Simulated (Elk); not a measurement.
# In (I4/mmm) in Elk: a series of runs

Runs on In. Level: PBEsol. Tasks: equation of state.

All numbers are computed with Elk 11.2.3 (patched build); they aren't measurements. Logs are shortened: lines on timing, memory, paths and dates and some standing lists are left out, and cuts for length are marked.

## Step 1: Starting point

It takes space group I4/mmm (No. 139, tetragonal). The conventional cell has a = 3.251 Å, b = 3.251 Å, c = 4.947 Å, α = 90.00°, β = 90.00°, γ = 90.00°. In (site symmetry 4/mmm) has 12 In at 3.25 to 3.38 Å as nearest neighbours.

## Step 2: Equation of state, PBEsol, 24.57 Å³/atom (volume scaled by 0.94)

elk.in reads:

```
tasks
  0

xctype
  22

rgkmax
  10.0

gmaxvr
  20.0

lmaxapw
  10

lmaxo
  10

nrmtscf
  1.5

nxlo
  2

lorbcnd
  .true.

nempty
  8

epspot
  1e-06

epsengy
  1e-05

maxscl
  120

stype
  3

swidth
  0.001837466

tforce
  .true.

sppath
  './'

avec
  -3.00898791424 3.00898791424 4.57918842152
  3.00898791424 -3.00898791424 4.57918842152
  3.00898791424 3.00898791424 -4.57918842152

atoms
  1
  'In.in'
  1
  0.0000000000 0.0000000000 0.0000000000   0.000 0.000 0.000

ngridk
  11 11 11
```

In.in reads:

```
 'In'                                       : spsymb
 'indium'                                   : spname
  -49.0000                                  : spzn
   209300.4102                              : spmass
  0.285714E-06    2.6000    54.7600    600    : rminsp, rmt, rmaxsp, nrmt
  16                                        : nstsp
   1   0   1   2.00000  T                   : nsp, lsp, ksp, occsp, spcore
   2   0   1   2.00000  T
   2   1   1   2.00000  T
   2   1   2   4.00000  T
   3   0   1   2.00000  T
   3   1   1   2.00000  T
   3   1   2   4.00000  T
   3   2   2   4.00000  T
   3   2   3   6.00000  T
   4   0   1   2.00000  T
   4   1   1   2.00000  F
   4   1   2   4.00000  F
   4   2   2   4.00000  F
   4   2   3   6.00000  F
   5   0   1   2.00000  F
   5   1   1   1.00000  F
   1                                        : apword
    0.1500   0  F                           : apwe0, apwdm, apwve
   0                                        : nlx
   5                                        : nlorb
   0   2                                    : lorbl, lorbord
    0.1500   0  F                           : lorbe0, lorbdm, lorbve
    0.1500   1  F
   1   2                                    : lorbl, lorbord
    0.1500   0  F                           : lorbe0, lorbdm, lorbve
    0.1500   1  F
   2   2                                    : lorbl, lorbord
    0.1500   0  F                           : lorbe0, lorbdm, lorbve
    0.1500   1  F
   1   2                                    : lorbl, lorbord
    0.1500   0  F                           : lorbe0, lorbdm, lorbve
   -2.7840   0  T
   2   2                                    : lorbl, lorbord
    0.1500   0  F                           : lorbe0, lorbdm, lorbve
   -0.6687   0  T
```

Potentials or basis: APW+lo converged.

Launch:

```
$ OMP_NUM_THREADS=2 elk
```

INFO.OUT:

```text
┌─────────────────────────┐
│ Elk code version 11.2.3 │
└─────────────────────────┘

All units are atomic (Hartree, Bohr, etc.)

┌─────────────────────────────────────────────────┐
│ Ground-state run starting from atomic densities │
└─────────────────────────────────────────────────┘

Lattice vectors :
  -3.008987914       3.008987914       4.579188422
   3.008987914      -3.008987914       4.579188422
   3.008987914       3.008987914      -4.579188422

Reciprocal lattice vectors :
  0.2978702631E-16   1.044069549      0.6860588306
   1.044069549      0.2978702631E-16  0.6860588306
   1.044069549       1.044069549     -0.1864204330E-16

Unit cell volume      :    165.8400393
Brillouin zone volume :    1.495719698

Muffin-tin inner radius fraction :   0.1000000000E-01

Nuclei treated as point charges

Species : 1 (In)
 parameters loaded from : In.in
 name : indium
 nuclear charge    :   -49.00000000
 electronic charge :    49.00000000
 atomic mass :    209300.4102
 muffin-tin radius :    2.600000000
 number of radial points in muffin-tin :    897
 inner part over the whole radius :   0.9845637000E-02
 number on inner part of muffin-tin    :    645
 approximate nuclear radius :   0.8768807633E-04
 number of mesh points to nuclear radius :    335
 atomic positions (lattice), magnetic fields (Cartesian) :
  1 :   0.00000000  0.00000000  0.00000000    0.00000000  0.00000000  0.00000000

Total number of atoms per unit cell :    1
Total muffin-tin volume :    73.62217664
 ratio of muffin-tin to unit cell volume :   0.4439348721

Spin treatment :
 spin-unpolarised

Number of Bravais lattice symmetries :   16
Number of crystal symmetries         :   16
Crystal has inversion symmetry
Real symmetric eigensolver will be used

k-point grid :     11    11    11
k-point offset :    0.000000000       0.000000000       0.000000000
k-point set is reduced with full crystal symmetry group
Total number of k-points :      126

Muffin-tin radius times maximum |G+k| :    10.00000000
 using average radius
Maximum |G+k| for APW functions       :    3.846153846
Maximum (1/2)|G+k|²                   :    7.396449704
[... 54 lines left out ...]
 Fermi                       :     0.13126229811099
 sum of occupied eigenvalues :     -3543.5635812644
 electron kinetic            :      6175.9951662774
 core electron kinetic       :      5966.5579950763
 Coulomb                     :     -11899.560653504
 Coulomb potential           :     -9510.7464918388
 nuclear-nuclear             :     -631.03263822760
 electron-nuclear            :     -13040.276451371
 Madelung                    :     -7144.1874075846
 xc potential                :     -208.81225570299
 exchange                    :     -154.27885492587
 correlation                 :     -2.9817219250895
 electron entropic           :    -0.12489068487260E-03
 total energy                :     -5880.8261889682
[... 9 lines left out ...]
Charges :
 core                        :    30.00000000
 valence                     :    19.00000000
 interstitial                :    1.687557680
 muffin-tins (core leakage)
  species : 1 (In)
   atom 1                    :    47.31244232     (  0.1340358133E-03)
 total in muffin-tins        :    47.31244232
 total calculated charge     :    48.99986743
 total charge                :    49.00000000
 error                       :   0.1325747217E-03

┌─────────────────┐
│ Loop number : 2 │
└─────────────────┘

Energies :
 Fermi                       :     0.13227308955103
 sum of occupied eigenvalues :     -3543.5433251379
 electron kinetic            :      6176.0101600628
 core electron kinetic       :      5966.5492274501
 Coulomb                     :     -11899.591624185
 Coulomb potential           :     -9510.7303844439
 nuclear-nuclear             :     -631.03263822760
 electron-nuclear            :     -13040.353110481
 Madelung                    :     -7144.2264319630
 xc potential                :     -208.82310075680
 exchange                    :     -154.28060433239
 correlation                 :     -2.9817425534368
 electron entropic           :    -0.12484750928159E-03
 total energy                :     -5880.8439358555
[... 9 lines left out ...]
Charges :
 core                        :    30.00000000
 valence                     :    19.00000000
 interstitial                :    1.687017757
 muffin-tins (core leakage)
  species : 1 (In)
   atom 1                    :    47.31298224     (  0.1339446436E-03)
 total in muffin-tins        :    47.31298224
 total calculated charge     :    48.99986751
 total charge                :    49.00000000
 error                       :   0.1324851973E-03

RMS change in Kohn-Sham potential (target) :   0.5567853932E-01 (  0.1000000000E-05)
Absolute change in total energy (target)   :   0.1774688734E-01 (  0.1000000000E-04)

[... 12 loops left out; their totals and residuals stand in TOTENERGY.OUT and RMSDVS.OUT ...]

┌──────────────────┐
│ Loop number : 15 │
└──────────────────┘

Energies :
 Fermi                       :     0.25178709316836
 sum of occupied eigenvalues :     -3539.0415364888
 electron kinetic            :      6177.5318250788
 core electron kinetic       :      5966.7108765153
 Coulomb                     :     -11900.789750607
 Coulomb potential           :     -9509.7274026664
 nuclear-nuclear             :     -631.03263822760
 electron-nuclear            :     -13043.609189329
 Madelung                    :     -7145.9260492733
 xc potential                :     -206.84595890124
 exchange                    :     -154.35812491241
 correlation                 :     -2.9826307255823
 electron entropic           :    -0.12519726532859E-03
 total energy                :     -5880.5988063630
[... 9 lines left out ...]
Charges :
 core                        :    30.00000000
 valence                     :    19.00000000
 interstitial                :    1.653648678
 muffin-tins (core leakage)
  species : 1 (In)
   atom 1                    :    47.34635132     (  0.1289564209E-03)
 total in muffin-tins        :    47.34635132
 total calculated charge     :    48.99987240
 total charge                :    49.00000000
 error                       :   0.1276007459E-03

RMS change in Kohn-Sham potential (target) :   0.6289431433E-08 (  0.1000000000E-05)
Absolute change in total energy (target)   :   0.9191310710E-05 (  0.1000000000E-04)

Convergence targets achieved

┌──────────────────┐
│ Loop number : 16 │
└──────────────────┘

Energies :
 Fermi                       :     0.25178709234991
 sum of occupied eigenvalues :     -3539.0415365614
 electron kinetic            :      6177.5318250604
 core electron kinetic       :      5966.7108765293
 Coulomb                     :     -11900.789750622
 Coulomb potential           :     -9509.7274026677
 nuclear-nuclear             :     -631.03263822760
 electron-nuclear            :     -13043.609189356
 Madelung                    :     -7145.9260492884
 xc potential                :     -206.84595895407
 exchange                    :     -154.35812491305
 correlation                 :     -2.9826307255300
 electron entropic           :    -0.12519726590887E-03
 total energy                :     -5880.5988063977
[... 9 lines left out ...]
Charges :
 core                        :    30.00000000
 valence                     :    19.00000000
 interstitial                :    1.653648676
 muffin-tins (core leakage)
  species : 1 (In)
   atom 1                    :    47.34635132     (  0.1289564209E-03)
 total in muffin-tins        :    47.34635132
 total calculated charge     :    48.99987240
 total charge                :    49.00000000
 error                       :   0.1276007460E-03

┌──────────────────────────────┐
│ Self-consistent loop stopped │
└──────────────────────────────┘

Warning : core states of species 1 leak from the muffin-tin :   0.1289564209E-03

Wrote STATE.OUT

Warning : forces can be off the total's slope at a low rgkmax or by a GGA

Forces :
 species :    1 (In)
  atom :    1
   Hellmann-Feynman          :     0.00000000    0.00000000    0.00000000
   IBS                       :     0.00000000    0.00000000   -0.00000000
   total force               :     0.00000000    0.00000000    0.00000000
   total magnitude           :     0.00000000
```

stdout:

```text
┌─────────────────────────────────┐
│ Elk code version 11.2.3 started │
└─────────────────────────────────┘

Info(readinput): the functional depends on the density's gradient
 twice the muffin-tin radial points are taken where nrmtscf is not given

┌──────────────────┐
│ Current task : 0 │
└──────────────────┘

┌──────────────────┐
│ Elk code stopped │
└──────────────────┘
```

Wall time 44 s (2 threads of Arm Neoverse V2, shared host); peak memory 0.14 GiB.

Results:

| Item | Value |
| --- | --- |
| Free energy | -160019.2455 eV |
| Band gap on the k mesh | none (metal or under the smearing width) |
| Density of states at the Fermi level | 0.39 states/eV per cell |

Caveat: some core charge leaks from the spheres.

## Step 3: Equation of state, PBEsol, 25.10 Å³/atom (volume scaled by 0.96)

Edit elk.in of step 2 so:

```diff
@@ -52,5 +52,5 @@
 avec
-  -3.00898791424 3.00898791424 4.57918842152
-  3.00898791424 -3.00898791424 4.57918842152
-  3.00898791424 3.00898791424 -4.57918842152
+  -3.03017866825 3.03017866825 4.61143728986
+  3.03017866825 -3.03017866825 4.61143728986
+  3.03017866825 3.03017866825 -4.61143728986
```

In.in is that of step 2.

Potentials or basis: APW+lo converged.

Launch:

```
$ OMP_NUM_THREADS=2 elk
```

Run time: 44 s. Hardware: 2 threads of Arm Neoverse V2, shared host; peak memory 0.14 GiB.

Results (log left out):

```yaml
Free_energy: -160019.2501 eV
Band_gap_on_the_k_mesh: none (metal or under the smearing width)
Density_of_states_at_the_Fermi_level: 0.41 states/eV per cell
```

Caveat: some core charge leaks from the spheres.

## Step 4: Equation of state, PBEsol, 25.62 Å³/atom (volume scaled by 0.98)

Edit elk.in of step 3 so:

```diff
@@ -52,5 +52,5 @@
 avec
-  -3.03017866825 3.03017866825 4.61143728986
-  3.03017866825 -3.03017866825 4.61143728986
-  3.03017866825 3.03017866825 -4.61143728986
+  -3.05107711261 3.05107711261 4.64324131061
+  3.05107711261 -3.05107711261 4.64324131061
+  3.05107711261 3.05107711261 -4.64324131061
```

In.in is that of step 3.

Launch:

```
$ OMP_NUM_THREADS=2 elk
```

Run time: 44 s. Hardware: 2 threads of Arm Neoverse V2, shared host; peak memory 0.14 GiB.

The run converged. Its results:

```yaml
Free_energy: -160019.2513 eV
Band_gap_on_the_k_mesh: none (metal or under the smearing width)
Density_of_states_at_the_Fermi_level: 0.44 states/eV per cell
```

Caveat: some core charge leaks from the spheres.

## Step 5: Equation of state, PBEsol, 26.14 Å³/atom

Edit elk.in of step 4 so:

```diff
@@ -52,5 +52,5 @@
 avec
-  -3.05107711261 3.05107711261 4.64324131061
-  3.05107711261 -3.05107711261 4.64324131061
-  3.05107711261 3.05107711261 -4.64324131061
+  -3.07169312380 3.07169312380 4.67461551449
+  3.07169312380 -3.07169312380 4.67461551449
+  3.07169312380 3.07169312380 -4.67461551449
```

In.in is that of step 4.

Launch:

```
$ OMP_NUM_THREADS=2 elk
```

It took 45 s on 2 threads of Arm Neoverse V2, shared host; peak memory 0.15 GiB.

It converged, with:

```
Free energy                          : -160019.2496 eV
Band gap on the k mesh               : none (metal or under the smearing width)
Density of states at the Fermi level : 0.47 states/eV per cell
```

Caveat: some core charge leaks from the spheres.

## Step 6: Equation of state, PBEsol, 26.67 Å³/atom (volume scaled by 1.02)

Edit elk.in of step 5 so:

```diff
@@ -52,5 +52,5 @@
 avec
-  -3.07169312380 3.07169312380 4.67461551449
-  3.07169312380 -3.07169312380 4.67461551449
-  3.07169312380 3.07169312380 -4.67461551449
+  -3.09203605520 3.09203605520 4.70557413527
+  3.09203605520 -3.09203605520 4.70557413527
+  3.09203605520 3.09203605520 -4.70557413527
```

In.in is that of step 5.

Potentials or basis: APW+lo converged.

Launch:

```
$ OMP_NUM_THREADS=2 elk
```

It took 46 s on 2 threads of Arm Neoverse V2, shared host; peak memory 0.14 GiB.

Results (log left out):

| Item | Value |
| --- | --- |
| Free energy | -160019.2454 eV |
| Band gap on the k mesh | none (metal or under the smearing width) |
| Density of states at the Fermi level | 0.49 states/eV per cell |

Caveat: some core charge leaks from the spheres.

## Step 7: Equation of state, PBEsol, 27.19 Å³/atom (volume scaled by 1.04)

Edit elk.in of step 6 so:

```diff
@@ -52,5 +52,5 @@
 avec
-  -3.09203605520 3.09203605520 4.70557413527
-  3.09203605520 -3.09203605520 4.70557413527
-  3.09203605520 3.09203605520 -4.70557413527
+  -3.11211477397 3.11211477397 4.73613066769
+  3.11211477397 -3.11211477397 4.73613066769
+  3.11211477397 3.11211477397 -4.73613066769
```

In.in is that of step 6.

Launch:

```
$ OMP_NUM_THREADS=2 elk
```

It took 46 s on 2 threads of Arm Neoverse V2, shared host; peak memory 0.15 GiB.

The run converged. Its results:

* Free energy: -160019.2389 eV
* Band gap on the k mesh: none (metal or under the smearing width)
* Density of states at the Fermi level: 0.50 states/eV per cell

Caveat: some core charge leaks from the spheres.

## Step 8: Equation of state, PBEsol, 27.71 Å³/atom (volume scaled by 1.06)

Edit elk.in of step 7 so:

```diff
@@ -52,5 +52,5 @@
 avec
-  -3.11211477397 3.11211477397 4.73613066769
-  3.11211477397 -3.11211477397 4.73613066769
-  3.11211477397 3.11211477397 -4.73613066769
+  -3.13193769564 3.13193769564 4.76629791842
+  3.13193769564 -3.13193769564 4.76629791842
+  3.13193769564 3.13193769564 -4.76629791842
```

In.in is that of step 7.

Launch:

```
$ OMP_NUM_THREADS=2 elk
```

Wall time 47 s (2 threads of Arm Neoverse V2, shared host); peak memory 0.15 GiB.

Results (log left out):

- Free energy: -160019.2303 eV
- Band gap on the k mesh: none (metal or under the smearing width)
- Density of states at the Fermi level: 0.51 states/eV per cell

Caveat: some core charge leaks from the spheres.

## Step 9: Equation of state, PBEsol

Potentials or basis: APW+lo converged.

No new run: the results of the series are fitted here.

Results:

* Equilibrium volume: 25.57 Å³/atom
* Bulk modulus at fixed shape and positions: 44 GPa
* Pressure derivative of the bulk modulus: 5.0 (rough: it moves with the points fitted)

Energy against volume, from the lowest point:
```
volume (Å³/atom)  energy (meV/atom)
          24.575               5.80
          25.098               1.23
          25.621               0.00
          26.144               1.67
          26.666               5.91
          27.189              12.43
          27.712              21.00
```

Caveat: the cell was scaled at fixed shape and fractional positions, which overstates the stiffness of a crystal with free parameters, most of all of layers and chains.
